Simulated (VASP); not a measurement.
Wanted: the native input for a VASP 6.6.1 run.

| Property | Result |
| --- | --- |
| Task | single point |
| Functional | PBEsol |
| Potentials or basis | VASP PAW PBE potentials, release 64 (Mg, Te) |
| Cutoff | 520 eV |
| k mesh | 12 × 12 × 12 |
| Occupations | gaussian, width 0.05 eV |
| Spin | no spin polarisation |
| Dipole correction | no |
| Further INCAR settings | ALGO = Fast; EDIFF = 1e-07; NBANDS = 11 |

The structure of MgTe lies in POSCAR:

```
MgTe
1.0
    0.0000000000      2.9723952200      2.9723952200
    2.9723952200      0.0000000000      2.9723952200
    2.9723952200      2.9723952200      0.0000000000
Mg Te
1 1
Direct
    0.0000000000      0.0000000000      0.0000000000
    0.5000000000      0.5000000000      0.5000000000
```

The cell comes from a database or a generator and needn't be the stable form of this composition.

One way to write it, as run:

INCAR

```
PREC     = Accurate       # precision mode
ENCUT    = 520            # plane-wave cutoff, eV
EDIFF    = 1E-7           # SCF threshold, eV
ISMEAR   = 0              # smearing method
SIGMA    = 0.05           # smearing width, eV
LREAL    = False          # projectors in reciprocal space
LASPH    = True           # aspherical terms in the spheres
NELM     = 80             # most SCF steps
ALGO     = Fast           # electronic algorithm
ISIF     = 2              # what is computed and relaxed
LWAVE    = False          # write WAVECAR
LCHARG   = True           # write CHGCAR
GGA      = PS             # functional
LELF     = True           # ELF
LVHAR    = True         
NBANDS   = 11             # bands
```

KPOINTS

```
Automatic mesh
0
Gamma
  12 12 12
```

Potentials or basis: VASP PAW PBE potentials, release 64 (Mg, Te).

The run is started by

```console
$ cat potpaw_PBE.64/Mg/POTCAR potpaw_PBE.64/Te/POTCAR > POTCAR
$ mpirun -np 1 vasp_std > vasp.out
```

It gave:

```yaml
Pressure: -1.0 GPa
Band_gap_on_the_k_mesh: 0.42 eV, indirect (least direct gap 2.12 eV)
```

Caveat: the PAW data sets were made with another functional, which shifts forces and pressure a little; spin-orbit coupling is left out, which moves the levels of the heavy elements.

Wall time 27 s on 1 thread of Intel(R) Xeon(R) Platinum 8488C (Sapphire Rapids), with other jobs on the host, peak memory 0.21 GiB.
